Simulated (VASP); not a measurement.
The system is Sn4Pd.

```
Sn Pd
1.0
     3.21188   -5.73692    0.00000
     3.21188    5.73692    0.00000
     0.00000    0.00000    6.38553
Sn Pd
8 2
Direct
  0.95759 0.70502 0.83011
  0.04241 0.29498 0.83011
  0.70502 0.95759 0.16989
  0.29498 0.04241 0.16989
  0.54241 0.79498 0.66989
  0.45759 0.20502 0.66989
  0.79498 0.54241 0.33011
  0.20502 0.45759 0.33011
  0.50000 0.50000 0.00000
  0.00000 0.00000 0.50000
```

Base run:

- Program: VASP 6.6.1
- Functional: PBE
- Potentials or basis: VASP PAW PBE potentials, release 64 (Sn_d, Pd)
- Cutoff: 520 eV
- k mesh: 8 × 8 × 6
- Occupations: methfessel-paxton, width 0.1 eV
- Spin: no spin polarisation

Its results: pressure 3.9 GPa; largest force 0.120 eV/Å.

**Question.** The run is repeated on the same cell with these changes: functional from PBE to LDA; potentials or basis from VASP PAW PBE potentials, release 64 (Sn_d, Pd) to VASP PAW LDA potentials, release 64 (Sn_d, Pd). What comes out?

**Answer.** Pressure -2.0 GPa; largest force 0.071 eV/Å.

Wall times with 10 atoms in the input: PBE band structure, 14 min; LDA band structure, 15 min. They ran on 4 MPI ranks of AMD EPYC 9R45 (Zen 5). Launch command: `mpirun -np 4 vasp_std > vasp.out`. The times give a sense of scale, and aren't a controlled comparison. The hosts were shared with other jobs.
